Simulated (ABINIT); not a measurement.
## Cd2SeS: single point with PBE

The system is Cd2SeS.

```
Cd Se S
1.0
     4.29765    0.00000    0.00000
    -2.14883    3.72188    0.00000
     0.00000    0.00000    7.00787
Cd Se S
2 1 1
Direct
  0.33333 0.66667 0.00964
  0.00000 0.00000 0.49023
  0.33333 0.66667 0.62575
  0.00000 0.00000 0.12238
```

The cell comes from a database or a generator and needn't be the stable form of this composition.

```json
{
 "Program": "ABINIT 10.8.3 (patched build)",
 "Task": "single point",
 "Functional": "PBE",
 "Potentials or basis": "SG15 NC PBE v1.2",
 "Cutoff": "816 eV",
 "k mesh": "5 × 5 × 3",
 "Occupations": "fermi-dirac, width 0.05 eV",
 "Spin": "no spin polarisation"
}
```

| Item | Value |
| --- | --- |
| Pressure | -0.2 GPa |
| Largest force | 0.041 eV/Å |
| Band gap on the k mesh | 0.67 eV, direct |
| Valence electrons inside the program's atomic spheres | Cd 17.05; Se 3.26; S 3.86 |

Forces in eV/Å, atoms in the order of the input:
```
Cd   0.000  0.000  0.025
Cd   0.000  0.000 -0.041
Se   0.000  0.000  0.029
S    0.000  0.000 -0.013
```

Levels at points of the mesh, in eV from the valence-band top:
| k point | band 23 | band 24 | band 25 | band 26 | band 27 | band 28 | band 29 | band 30 |
| --- | --- | --- | --- | --- | --- | --- | --- | --- |
| (0.00, 0.00, 0.00) | -0.88 | -0.17 | 0.00 | 0.00 | 0.67 | 2.35 | 6.07 | 6.07 |

Run time: 2.2 min on 1 thread of Arm Neoverse V1, on a shared host, peak memory 0.13 GiB.

PBE gaps usually lie below the measured ones, often by a third to a half.
